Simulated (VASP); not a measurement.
**CdTe in VASP: one cell, several levels of theory**

Aim: gap, levels, forces and stress of CdTe in the zincblende structure, under -3.0 % equal strain in all directions at fixed geometry. Runs: PBE, r2SCAN. The results are then set beside those of the unnamed code for the same cell.

The runs shown are made with VASP 6.6.1. PAW datasets, plane waves. Calculated at 0 K for a non-magnetic cell.

**What is known from experiment.**

**Q: What is the structure, and how large is the cell?**

A: The phase is cubic zinc blende, space group $F\bar{4}3m$, and the compiled cell edge at room temperature is $a = 6.4805 \pm 0.0004$ Å [1]. A static, zero-kelvin cell should be smaller by several thousandths of an ångström, because thermal expansion and zero-point motion both enlarge the measured one; that is well beyond the quoted uncertainty. In a nanocrystalline quantum-dot film on ZMO/CdS, annealed at low temperature, electron microscopy gives a (111) spacing of about $0.369$ nm [13]. This is a little over 1% below the spacing implied by the bulk cell, and is a doubtful guide to the ideal crystal.

**Q: What are the band gap and the nearby optical energies?**

A: The compiled gap is $1.606$ eV at 2 K [3], and the free-exciton binding energy is $10$ meV [6]. An exciton line therefore lies below the gap by that amount. Spin-orbit splitting raises the valence-band top, so a calculation without it should give a gap larger by about $0.3$ eV, other things being equal. Zero-point motion lowers the measured gap further. The $E_1$ transition is put at $3.44$ eV at 77 K and $3.28$ eV at room temperature [5], a fall of $0.16$ eV on warming.

**Q: What are the zone-centre phonons and the dielectric constants?**

A: Compiled room-temperature Raman values are $140$ cm$^{-1}$ for the TO mode and $169$ cm$^{-1}$ for the LO mode [2]. A second compilation has $140$ and $170$ cm$^{-1}$ [5], and infrared reflectivity also gives $140$ cm$^{-1}$ for TO [10]. The static relative permittivity is $10.2$ [4] and the high-frequency constant $7.2$ [7], both at room temperature. With the TO and LO frequencies above, they satisfy the Lyddane–Sachs–Teller relation to within a few per cent. Like the other figures from reference works, these suit a general comparison better than a fine test.

**Q: How stiff is the crystal, and how do its bands respond to shear?**

A: The compiled elastic constants are $C_{11} = 53.3$, $C_{12} = 36.5$ and $C_{44} = 20.4$ GPa [9]. The first two imply a bulk modulus of about $42$ GPa, as also tabulated [8]. For the valence-band shear deformation potential $b$, one paper quotes two earlier experimental results, $-1.05 \pm 0.01$ eV and $1.24$ eV, the second printed without a minus sign [12]. Their magnitudes differ by roughly $0.2$ eV. The same paper describes its own result as close to the first [12].

**Q: What happens under pressure?**

A: In a Bridgman-grown n-type single crystal compressed at room temperature, resistivity, carrier density and mobility change abruptly at about $4$ GPa [11]. The authors assign this to the transition to the rock-salt phase and find it in agreement with X-ray diffraction [11]. An onset seen on compression can lie above the equilibrium pressure that calculated enthalpies give.

Sources

[1] a printed reference work, on crystal structures and unit cells of minerals
[2] a printed reference work, on zone-centre phonons in semiconductors and insulators
[3] a printed reference work, on properties of compound semiconductors and elemental semiconductors
[4] a printed reference work, on semiconductor lattice properties for microwave transistors
[5] a printed reference work, on Raman scattering in narrow gap semiconductors
[6] a printed reference work, on luminescence-related properties of II-VI compound semiconductors
[7] a printed reference work, on mercury cadmium telluride alloy properties for infrared detectors
[8] a printed reference work, on semiconductor families for infrared photodetectors
[9] a printed reference work, on elastic constants of cubic semiconductor crystals
[10] a printed reference work, on infrared lattice optical properties of polar semiconductors
[11] "Hall-effect and resistivity measurements in CdTe and ZnTe at high pressure: Electronic structure of impurities in the zincblende phase and the semi-metallic or metallic character of the high-pressure phases" (2010, arXiv:1009.4304)
[12] "Angle-resolved optically detected magnetic resonance as a tool for strain determination in nanostructures" (2021, arXiv:2106.06451)
[13] "Study on the Aqueous CdTe Quantum Dots Solar Device Deposited by Blade Coating on Magnesium Zinc Oxide Window Layer" (2022, doi:10.3390/nano12091523)

The runs below aren't set against these values.

## Step 1: The system as given

The cell comes from an earlier relaxation with r2SCAN in another program.

It is cubic, F-43m (No. 216); conventional cell a = 6.363 Å, 32.20 Å³ an atom. Cd has 4 Te at 2.76 Å; Te has 4 Cd at 2.76 Å.

Structure file:

```
CELL_PARAMETERS angstrom
0.00000 3.18156 3.18156
3.18156 0.00000 3.18156
3.18156 3.18156 0.00000
ATOMIC_POSITIONS crystal
Cd 0.00000 0.00000 0.00000
Te 0.25000 0.25000 0.25000
```

## Step 2: PBE

INCAR reads:

```
ENCUT = 520.000000
SIGMA = 0.020000
EDIFF = 1.00e-07
GGA = PE
PREC = Accurate
IBRION = -1
ISIF = 2
ISMEAR = -1
NBANDS = 16
NELM = 120
NSW = 0
LASPH = .TRUE.
LCHARG = .FALSE.
LWAVE = .FALSE.
LREAL = .FALSE.
```

KPOINTS reads:

```
KPOINTS created by Atomic Simulation Environment
0
Gamma
6 6 6
0 0 0
```

KPOINTS_OPT reads:

```
special points
6
Reciprocal
0.0000000000 0.0000000000 0.0000000000 1
-0.5000000000 -0.5000000000 0.0000000000 1
-0.3750000000 -0.3750000000 0.2500000000 1
-0.3750000000 0.0000000000 0.3750000000 1
0.0000000000 0.0000000000 0.5000000000 1
-0.5000000000 -0.2500000000 0.2500000000 1
```

POSCAR reads:

```
Cd Te
 1.0000000000000000
     0.0000000000000000    3.1815564627000001    3.1815564627000001
     3.1815564627000001    0.0000000000000000    3.1815564627000001
     3.1815564627000001    3.1815564627000001    0.0000000000000000
 Cd  Te
   1   1
Cartesian
  0.0000000000000000  0.0000000000000000  0.0000000000000000
  1.5907782313500001  1.5907782313500001  1.5907782313500001
```

Potentials: the recommended PBE PAW datasets, 18 valence electrons in the neutral cell.

The run is started by

```sh
> mpirun -np 1 vasp_std
```

Printed to the terminal (iteration lines stand in OSZICAR):

```text
POSCAR found type information on POSCAR CdTe
 POSCAR found :  2 types and       2 ions
 LDA part: xc-table for (Slater+PW92), standard interpolation
 POSCAR, INCAR and KPOINTS ok, starting setup
 FFT: planning ... GRIDC
 FFT: planning ... GRID_SOFT
 FFT: planning ... GRID
 WAVECAR not read
 entering main loop
 Start KPOINTS_OPT (optional k-point list driver)
k-point batch [1-6\6]
```

OSZICAR:

```text
N       E                     dE             d eps       ncg     rms          rms(c)
DAV:   1     0.100079794097E+03    0.10008E+03   -0.82651E+03   512   0.976E+02
DAV:   2    -0.139829026162E+01   -0.10148E+03   -0.96531E+02   624   0.238E+02
DAV:   3    -0.487282755945E+01   -0.34745E+01   -0.34692E+01   640   0.459E+01
DAV:   4    -0.490503762706E+01   -0.32210E-01   -0.32208E-01   752   0.386E+00
DAV:   5    -0.490512418058E+01   -0.86554E-04   -0.86553E-04   672   0.177E-01    0.631E+00
DAV:   6    -0.469117358721E+01    0.21395E+00   -0.36787E-01   608   0.769E+00    0.504E+00
DAV:   7    -0.467480027255E+01    0.16373E-01   -0.11606E-01   568   0.225E+00    0.183E+00
DAV:   8    -0.467560857913E+01   -0.80831E-03   -0.12136E-02   592   0.128E+00    0.508E-01
DAV:   9    -0.467589783851E+01   -0.28926E-03   -0.96181E-04   592   0.342E-01    0.129E-01
DAV:  10    -0.467595862895E+01   -0.60790E-04   -0.11718E-04   664   0.102E-01    0.564E-02
DAV:  11    -0.467599350875E+01   -0.34880E-04   -0.65075E-05   576   0.589E-02    0.288E-02
DAV:  12    -0.467599257165E+01    0.93710E-06   -0.27688E-06   640   0.169E-02    0.166E-02
DAV:  13    -0.467599299127E+01   -0.41962E-06   -0.51518E-06   616   0.139E-02    0.183E-02
DAV:  14    -0.467599288612E+01    0.10514E-06   -0.79286E-07   600   0.679E-03    0.584E-03
DAV:  15    -0.467599289227E+01   -0.61427E-08   -0.58977E-08   408   0.140E-03
   1 F= -.46759929E+01 E0= -.46759929E+01  d E =-.251445E-11
       N       E                     dE             ncg
DAV:   1     0.524736872336E+03   -0.26780E+04      192
DAV:   2    -0.112662277806E+03   -0.63740E+03      224
DAV:   3    -0.135202612542E+03   -0.22540E+02      280
DAV:   4    -0.135393793241E+03   -0.19118E+00      272
DAV:   5    -0.135394278784E+03   -0.48554E-03      280
DAV:   6    -0.135394286697E+03   -0.79130E-05      272
DAV:   7    -0.135394286740E+03   -0.42879E-07      248
```

The lines after F= are the extra pass for the points of KPOINTS_OPT, at fixed density; their E is not a total energy.

Parts of OUTCAR:

```text
k-points           NKPTS =     16   k-points in BZ     NKDIM =     16   number of bands    NBANDS=     16

   NELECT =      18.0000    total number of electrons

   dimension x,y,z NGX =    36 NGY =   36 NGZ =   36
   dimension x,y,z NGXF=    72 NGYF=   72 NGZF=   72

  energy-cutoff  :      520.00
  volume of cell :       64.41
      direct lattice vectors                 reciprocal lattice vectors
     0.000000000  3.181556463  3.181556463    -0.157155784  0.157155784  0.157155784
     3.181556463  0.000000000  3.181556463     0.157155784 -0.157155784  0.157155784
     3.181556463  3.181556463  0.000000000     0.157155784  0.157155784 -0.157155784

 k-points in reciprocal lattice and weights: KPOINTS created by Atomic Simulation Env
   0.00000000  0.00000000  0.00000000       0.005
   0.16666667  0.00000000  0.00000000       0.037
   0.33333333  0.00000000  0.00000000       0.037
   0.50000000  0.00000000  0.00000000       0.019
   0.16666667  0.16666667  0.00000000       0.028
   0.33333333  0.16666667  0.00000000       0.111
   0.50000000  0.16666667  0.00000000       0.111
  -0.33333333  0.16666667  0.00000000       0.111
[... 8 more k-points ...]

 E-fermi :   3.3188

 k-point     1 :       0.0000    0.0000    0.0000
  band No.  band energies     occupation
      1      -8.6344      2.00000
      2      -5.6274      2.00000
      3      -5.6274      2.00000
      4      -5.6274      2.00000
      5      -5.3240      2.00000
      6      -5.3240      2.00000
      7       2.8707      2.00000
      8       2.8707      2.00000
      9       2.8707      2.00000
     10       3.8113      0.00000
     11       7.4258      0.00000
     12       7.4258      0.00000
     13       7.4258      0.00000
     14      10.4022      0.00000
     15      12.3211      0.00000
     16      12.3211      0.00000

 k-point     2 :       0.1667    0.0000    0.0000
  band No.  band energies     occupation
      1      -8.5215      2.00000
      2      -5.6056      2.00000
      3      -5.6056      2.00000
      4      -5.5390      2.00000
      5      -5.3255      2.00000
      6      -5.3255      2.00000
      7       1.0571      2.00000
      8       2.6146      2.00000
      9       2.6146      2.00000
     10       4.8631      0.00000
     11       7.6253      0.00000
     12       7.7900      0.00000
     13       7.7900      0.00000
     14      11.3687      0.00000
     15      11.3687      0.00000
     16      11.3700      0.00000

 k-point     3 :       0.3333    0.0000    0.0000
  band No.  band energies     occupation
      1      -8.2952      2.00000
      2      -5.5682      2.00000
      3      -5.5682      2.00000
      4      -5.3210      2.00000
      5      -5.3210      2.00000
      6      -5.2254      2.00000
      7      -0.9409      2.00000
      8       2.1919      2.00000
      9       2.1919      2.00000
     10       4.8635      0.00000
     11       8.0768      0.00000
     12       8.0768      0.00000
     13       9.2911      0.00000
     14      10.9558      0.00000
     15      11.8151      0.00000
     16      11.8151      0.00000

 k-point     4 :       0.5000    0.0000    0.0000
  band No.  band energies     occupation
      1      -8.1846      2.00000
      2      -5.5538      2.00000
      3      -5.5538      2.00000
      4      -5.3136      2.00000
      5      -5.3136      2.00000
      6      -4.9242      2.00000
      7      -1.8837      2.00000
      8       2.0096      2.00000
      9       2.0096      2.00000
     10       4.7408      0.00000
     11       8.0282      0.00000
     12       8.0282      0.00000
     13       9.9741      0.00000
     14      11.7421      0.00000
     15      13.3095      0.00000
     16      13.3095      0.00000

 k-point     5 :       0.1667    0.1667    0.0000
  band No.  band energies     occupation
      1      -8.4842      2.00000
      2      -5.5835      2.00000
      3      -5.5835      2.00000
      4      -5.5425      2.00000
      5      -5.3340      2.00000
      6      -5.3151      2.00000
      7       1.0861      2.00000
      8       2.1914      2.00000
      9       2.1914      2.00000
     10       5.5559      0.00000
     11       6.5028      0.00000
     12       8.4571      0.00000
     13       8.4571      0.00000
     14      10.0283      0.00000
     15      12.2212      0.00000
     16      12.5603      0.00000

 k-point     6 :       0.3333    0.1667    0.0000
  band No.  band energies     occupation
      1      -8.2969      2.00000
      2      -5.5549      2.00000
      3      -5.5409      2.00000
      4      -5.3912      2.00000
      5      -5.3084      2.00000
      6      -5.2500      2.00000
      7      -0.4224      2.00000
      8       1.6296      2.00000
      9       1.7418      2.00000
     10       5.8404      0.00000
     11       6.9247      0.00000
     12       8.5886      0.00000
     13       9.0466      0.00000
     14      10.8965      0.00000
     15      12.7169      0.00000
     16      12.7274      0.00000

 k-point     7 :       0.5000    0.1667    0.0000
  band No.  band energies     occupation
      1      -8.1512      2.00000
      2      -5.5379      2.00000
      3      -5.5229      2.00000
      4      -5.3444      2.00000
      5      -5.3103      2.00000
      6      -4.8992      2.00000
      7      -1.6406      2.00000
      8       1.0633      2.00000
      9       1.6534      2.00000
     10       5.7278      0.00000
     11       7.5522      0.00000
     12       8.8296      0.00000
     13       9.5727      0.00000
     14      11.8067      0.00000
     15      13.0435      0.00000
     16      13.4014      0.00000

 k-point     8 :      -0.3333    0.1667    0.0000
  band No.  band energies     occupation
      1      -8.1870      2.00000
      2      -5.5391      2.00000
      3      -5.5390      2.00000
      4      -5.3286      2.00000
      5      -5.3281      2.00000
      6      -5.0017      2.00000
      7      -1.3405      2.00000
      8       0.9100      2.00000
      9       1.9827      2.00000
     10       5.8047      0.00000
     11       7.7902      0.00000
     12       8.5074      0.00000
     13       9.3864      0.00000
     14      11.3988      0.00000
     15      12.1571      0.00000
     16      13.3736      0.00000

[... the tables of k-points 9 to 16 left out ...]

  Total        2.2841171      2.2841171      2.2841171     -0.0000000      0.0000000     -0.0000000
  in kB       56.8172290     56.8172290     56.8172290     -0.0000000      0.0000000     -0.0000000
  external PRESSURE =      56.8172290 kB  Pullay stress =       0.0000000 kB

 POSITION                                       TOTAL-FORCE (eV/Angst)
 -----------------------------------------------------------------------------------
      0.00000      0.00000      0.00000        -0.000000      0.000000      0.000000
      1.59078      1.59078      1.59078         0.000000     -0.000000     -0.000000
 -----------------------------------------------------------------------------------
    total drift:                               -0.000000     -0.000000     -0.000000

  FREE ENERGIE OF THE ION-ELECTRON SYSTEM (eV)
  ---------------------------------------------------
  free  energy   TOTEN  =        -4.6759928923 eV

  energy  without entropy=       -4.6759928923  energy(sigma->0) =       -4.67599289
```

Hardware: 1 MPI rank of Intel Xeon Platinum 8488C, shared host.

The levels at the points of KPOINTS_OPT are read from vasprun.xml.

Near the gap, in eV above the top of the last filled band v; c is the band after it:

| point | v−1 | v | c | c+1 |
| --- | --- | --- | --- | --- |
| Γ | 0.00 | 0.00 | 0.94 | 4.56 |
| X | -2.06 | -2.06 | 2.48 | 2.65 |
| U | -2.82 | -1.71 | 2.85 | 4.59 |
| K | -2.82 | -1.71 | 2.85 | 4.59 |
| L | -0.86 | -0.86 | 1.87 | 5.16 |
| W | -2.55 | -2.44 | 4.45 | 4.66 |

PBE gives a direct gap of 0.94 eV at Γ. The pressure is 5.68 GPa; the forces vanish within 0.01 eV/Å.

[end of part 1 of 2]

Wall time of the runs with 2 atoms in the input: PBE single point, 25 s; r2SCAN single point, 63 s. They ran on one MPI rank of Intel Xeon Platinum 8488C. The times give a sense of scale, and aren't a controlled comparison. The machines were shared with other jobs.
